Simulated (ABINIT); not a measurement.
# BiTe (Fm-3m) in ABINIT: notebook

The runs below take BiTe through positron lifetime, elastic constants, with LDA, PBEsol, PBE.

All numbers are computed with ABINIT 10.8.3 (patched build); they aren't measurements. Logs are shortened: lines on timing, memory, paths and dates and some standing lists are left out, and cuts for length are marked. The log counts tension as positive stress, the text compression.

## 1. The structure

It takes space group Fm-3m (No. 225, cubic). Conventional cell: a = 6.470 Å, b = 6.470 Å, c = 6.470 Å, α = 90.00°, β = 90.00°, γ = 90.00°. Bi (site symmetry m-3m) has 6 Te at 3.23 Å as nearest neighbours. Te (site symmetry m-3m) is surrounded by 6 Bi at 3.23 Å.

## 2. Positron lifetime, LDA

File run.abi:

```
# Datasets
ndtset 2

# Pseudopotentials
pp_dirpath "./"
pseudos "Bi.LDA_PW-JTH_sp.xml, Te.LDA_PW-JTH.xml"

# Structure
acell 4.5749808743 4.5749808743 4.5749808743 Angstrom
rprim
     0.0000000000     0.7071067812     0.7071067812
     0.7071067812     0.0000000000     0.7071067812
     0.7071067812     0.7071067812     0.0000000000
ntypat 2
znucl 83 52
natom 2
typat 1 2
xred
            0.0            0.0            0.0
            1/2            1/2            1/2

# Plane-wave basis
ecut 299.325249 eV
pawecutdg 22.0

# Exchange and correlation
ixc 7

# SCF cycle
nstep 80

# Output
iomode 3
prteig 0
prtebands 0
prtwf 0

# Dataset 1: electrons
kptopt1 1
ngkpt1 5 5 5
nshiftk1 1
shiftk1 0.0 0.0 0.0
nband1 10
occopt1 3
tsmear1 0.00183747
tolvrs1 1.0e-10
prtden1 1

# Dataset 2: positron in the electrons' density
positron2 1
ixcpositron2 1
getden2 1
kptopt2 0
nkpt2 1
kpt2 0.0 0.0 0.0
nband2 1
occopt2 2
occ2 1.0
posocc2 1.0
toldfe2 1.0e-7
nline2 10
nnsclo2 2
optforces2 0
optstress2 0
prtden2 0
```

Potentials or basis: JTH PAW LDA v2.0 sp.

Run with:

```console
abinit run.abi > log 2>&1
```

run.abo:

```text
.Version 10.8.3 of ABINIT
 DATASET    1 : space group Fm -3 m (#225); Bravais cF (face-center cubic)
================================================================================
 Values of the parameters that define the memory need for DATASET  1.
     intxc =       0    ionmov =       0      iscf =      17    lmnmax =       8
     lnmax =       4     mgfft =      27  mpssoang =       2    mqgrid =    3001
     natom =       2  nloc_mem =       2    nspden =       1   nspinor =       1
    nsppol =       1      nsym =      48    n1xccc =       1    ntypat =       2
    occopt =       3   xclevel =       1
       mpw =         801          nfft =       19683          nkpt =          10
 PAW method is used; the additional fine FFT grid is defined by:
   mgfftf=        40    nfftf =     64000
================================================================================
================================================================================

 DATASET    2 : space group Fm -3 m (#225); Bravais cF (face-center cubic)
================================================================================
 Values of the parameters that define the memory need for DATASET  2.
     intxc =       0    ionmov =       0      iscf =      17    lmnmax =       8
     lnmax =       4     mgfft =      27  mpssoang =       2    mqgrid =    3001
     natom =       2  nloc_mem =       2    nspden =       1   nspinor =       1
    nsppol =       1      nsym =      48    n1xccc =       1    ntypat =       2
    occopt =       2   xclevel =       1
       mpw =         411          nfft =       19683          nkpt =           1
 PAW method is used; the additional fine FFT grid is defined by:
   mgfftf=        40    nfftf =     64000
================================================================================
================================================================================

--------------------------------------------------------------------------------
------------- Echo of variables that govern the present computation ------------
--------------------------------------------------------------------------------
 -outvars: echo values of preprocessed input variables --------
            acell      8.6454608837E+00  8.6454608837E+00  8.6454608837E+00 Bohr
              amu      2.08980370E+02  1.27600000E+02
             ecut      1.10000000E+01 Hartree
           getden1          0
           getden2          1
              ixc           7
           jdtset        1    2
           kptopt1          1
           kptopt2          0
         kptrlatt        5    0    0      0    5    0      0    0    5
          kptrlen1     4.32273044E+01
          kptrlen2     3.00000000E+01
            natom           2
            nband1         10
            nband2          1
           ndtset           2
            ngfft          27      27      27
          ngfftdg          40      40      40
             nkpt1         10
             nkpt2          1
            nline1          4
            nline2         10
           nnsclo1          0
           nnsclo2          2
            nstep          80
             nsym          48
           ntypat           2
           occopt1          3
           occopt2          2
        optforces1          2
        optforces2          0
        optstress1          1
        optstress2          0
        pawecutdg      2.20000000E+01 Hartree
         positron1          0
         positron2          1
           prtden1          1
           prtden2          0
        prtebands           0
           prteig           0
            prtwf           0
            rprim      0.0000000000E+00  7.0710678120E-01  7.0710678120E-01
                       7.0710678120E-01  0.0000000000E+00  7.0710678120E-01
                       7.0710678120E-01  7.0710678120E-01  0.0000000000E+00
           shiftk1     0.00000000E+00  0.00000000E+00  0.00000000E+00
           shiftk2     5.00000000E-01  5.00000000E-01  5.00000000E-01
          spgroup         225
           toldfe1     0.00000000E+00 Hartree
           toldfe2     1.00000000E-07 Hartree
           tolvrs1     1.00000000E-10
           tolvrs2     0.00000000E+00
           tsmear1     1.83747000E-03 Hartree
           tsmear2     1.00000000E-02 Hartree
            typat      1  2
           useylm           1
           xangst      0.0000000000E+00  0.0000000000E+00  0.0000000000E+00
                       3.2350000001E+00  3.2350000001E+00  3.2350000001E+00
            xcart      0.0000000000E+00  0.0000000000E+00  0.0000000000E+00
                       6.1132640175E+00  6.1132640175E+00  6.1132640175E+00
             xred      0.0000000000E+00  0.0000000000E+00  0.0000000000E+00
[... 293 lines left out ...]
entropy   :   0.00000000E+00
fermie    :   1.85482760E-03
cartesian_stress_tensor: null
pressure_GPa: null
xred      :
- [  0.0000E+00,   0.0000E+00,   0.0000E+00, Bi]
- [  5.0000E-01,   5.0000E-01,   5.0000E-01, Te]
cartesian_forces: null
force_length_stats: {min: null, max: null, mean: null, }
...

 Integrated electronic density in atomic spheres:
 ------------------------------------------------
 Atom  Sphere_radius  Integrated_density
    1        2.90574          0.09422454
    2        2.31107          0.02219220

--------------------------------------------------------------------------------
 Results for electron-positron annihilation:

2 computations of positron lifetime have been performed (with different enhancement factors).

########## Lifetime computation 1

 # Zero-positron density limit of Arponen and Pajanne provided by Boronski & Nieminen
   Ref.: Boronski and R.M. Nieminen, Phys. Rev. B 34, 3820 (1986)
 # Enhancement factor of Boronski & Nieminen
   Ref.: Boronski and R.M. Nieminen, Phys. Rev. B 34, 3820 (1986)

 Positron lifetime                         (ps)   =  2.65647306E+02
 Positron lifetime with IPM for core elec. (ps)   =  2.75767787E+02
 Annihilation rate                         (ns-1) =  3.76438977E+00
 Annihilation rate with IPM for core elec. (ns-1) =  3.62623935E+00

 Annihilation rate core/valence decomposition:
   Core    contribution to ann.rate          (ns-1) =  4.48361006E-01
   Valence contribution to ann.rate          (ns-1) =  3.31602877E+00
   Core    contribution to ann.rate with IPM (ns-1) =  2.38597073E-01
   Valence contribution to ann.rate with IPM (ns-1) =  3.38764228E+00

 Annihilation rate PAW decomposition:
   Plane-wave contribution to ann.rate          (ns-1) =  3.90530030E+00
   Plane-wave valence contribution to ann.rate  (ns-1) =  3.42157074E+00
   On-site core contribution to ann.rate        (ns-1) = -3.53685521E-02
   On-site valence contribution to ann.rate     (ns-1) = -1.05541978E-01
   Plane-wave contribution to ann.rate with IPM (ns-1) =  3.70251029E+00
   Plane-wave core contrb. to ann.rate with IPM (ns-1) =  1.85260271E-01

########## Lifetime computation 2

 # Zero-positron density limit of Arponen and Pajanne provided by Boronski & Nieminen
   Ref.: Boronski and R.M. Nieminen, Phys. Rev. B 34, 3820 (1986)
 # Enhancement factor of Boronski & Nieminen IN THE RPA LIMIT
   Ref.: Boronski and R.M. Nieminen, Phys. Rev. B 34, 3820 (1986)

 Positron lifetime                         (ps)   =  2.30179226E+02
 Positron lifetime with IPM for core elec. (ps)   =  2.37419042E+02
 Annihilation rate                         (ns-1) =  4.34444071E+00
 Annihilation rate with IPM for core elec. (ns-1) =  4.21196207E+00

 Annihilation rate core/valence decomposition:
   Core    contribution to ann.rate          (ns-1) =  4.57072868E-01
   Valence contribution to ann.rate          (ns-1) =  3.88736784E+00
   Core    contribution to ann.rate with IPM (ns-1) =  2.38597073E-01
   Valence contribution to ann.rate with IPM (ns-1) =  3.97336500E+00

 Annihilation rate PAW decomposition:
   Plane-wave contribution to ann.rate          (ns-1) =  4.48598901E+00
   Plane-wave valence contribution to ann.rate  (ns-1) =  3.99309495E+00
   On-site core contribution to ann.rate        (ns-1) = -3.58211894E-02
   On-site valence contribution to ann.rate     (ns-1) = -1.05727109E-01
   Plane-wave contribution to ann.rate with IPM (ns-1) =  4.28893081E+00
   Plane-wave core contrb. to ann.rate with IPM (ns-1) =  1.85260271E-01

      (*) IPM=Independent particle Model

================================================================================

 ----iterations are completed or convergence reached----

 Mean square residual over all n,k,spin=   54.149E-21; max=  54.149E-21
 reduced coordinates (array xred) for    2 atoms
       0.000000000000      0.000000000000      0.000000000000
       0.500000000000      0.500000000000      0.500000000000
 rms dE/dt=  0.0000E+00; max dE/dt=  0.0000E+00; dE/dt below (all hartree)
    1       0.000000000000      0.000000000000      0.000000000000
    2       0.000000000000      0.000000000000      0.000000000000

 cartesian coordinates (angstrom) at end:
    1      0.00000000000000     0.00000000000000     0.00000000000000
    2      3.23500000007784     3.23500000007783     3.23500000007784
 length scales=  8.645460883693  8.645460883693  8.645460883693 bohr
              =  4.574980874300  4.574980874300  4.574980874300 angstroms
 Fermi (or HOMO) energy (hartree) =   0.00185   Average Vxc (hartree)=  -0.31567
 Eigenvalues (hartree) for nkpt=   1  k points:
 kpt#   1, nband=  1, wtk=  1.00000, kpt=  0.0000  0.0000  0.0000 (reduced coord)
   0.00185

--- !EnergyTerms
iteration_state     : {dtset: 2, }
comment             : Components of total free energy in Hartree
kinetic             :  1.16155734928376E-01
local_psp           :  5.47033545270916E-02
PAW spherical_terms :  9.45937713313117E-03
positronic          :  1.80318466588599E-01
electronic          : -1.42174587282587E+01
electron_positron_interaction: -1.78438678990854E-01
total_energy        : -1.42155789406610E+01
total_energy_eV     : -3.86825609264560E+02
...

--- !EnergyTermsDC
iteration_state     : {dtset: 2, }
comment             : '"Double-counting" decomposition of free energy'
band_energy         :  1.85482759631412E-03
PAW spherical_terms :  0.00000000000000E+00
electron_positron_dc:  1.78438678990850E-01
positronic          :  1.80293506587165E-01
electronic          : -1.42174587282587E+01
electron_positron_interaction: -1.78438678990854E-01
total_energy_dc     : -1.42156039006624E+01
total_energy_dc_eV  : -3.86826288460800E+02
...

== END DATASET(S) ==============================================================
================================================================================

 -outvars: echo values of variables after computation  --------
            acell      8.6454608837E+00  8.6454608837E+00  8.6454608837E+00 Bohr
           etotal1    -1.4217458728E+01
           etotal2    -1.4215603901E+01
            fcart1    -0.0000000000E+00 -0.0000000000E+00 -0.0000000000E+00
                      -0.0000000000E+00 -0.0000000000E+00 -0.0000000000E+00
            fcart2     9.9999999999E+99  9.9999999999E+99  9.9999999999E+99
                       9.9999999999E+99  9.9999999999E+99  9.9999999999E+99
            rprim      0.0000000000E+00  7.0710678120E-01  7.0710678120E-01
                       7.0710678120E-01  0.0000000000E+00  7.0710678120E-01
                       7.0710678120E-01  7.0710678120E-01  0.0000000000E+00
           strten1     9.9548577041E-05  9.9548577041E-05  9.9548577041E-05
                       0.0000000000E+00  0.0000000000E+00  0.0000000000E+00
           strten2     9.9999999999E+99  9.9999999999E+99  9.9999999999E+99
                       9.9999999999E+99  9.9999999999E+99  9.9999999999E+99
           xangst      0.0000000000E+00  0.0000000000E+00  0.0000000000E+00
                       3.2350000001E+00  3.2350000001E+00  3.2350000001E+00
             xred      0.0000000000E+00  0.0000000000E+00  0.0000000000E+00
                       5.0000000000E-01  5.0000000000E-01  5.0000000000E-01
 Calculation completed.
```

Wall time 4.7 s (1 thread of Arm Neoverse V1, shared host); peak memory 0.07 GiB.

What came out:

| Property | Result |
| --- | --- |
| Free energy | -386.8768 eV |
| Pressure | -2.9 GPa |
| Band gap on the k mesh | none (metal or under the smearing width) |
| Positron lifetime, one positron a cell | 266 ps |
| Positron lifetime, core in the independent-particle model | 237 ps |
| Positron lifetime | 230 ps |

Caveat: the cutoff is short for stress, so the pressure is rough; the PAW basis is incomplete for the positron; spin-orbit coupling is left out, which moves the levels of the heavy elements; this set keeps more shells in the core, which shifts pressures and gaps.

[end of part 1 of 2]
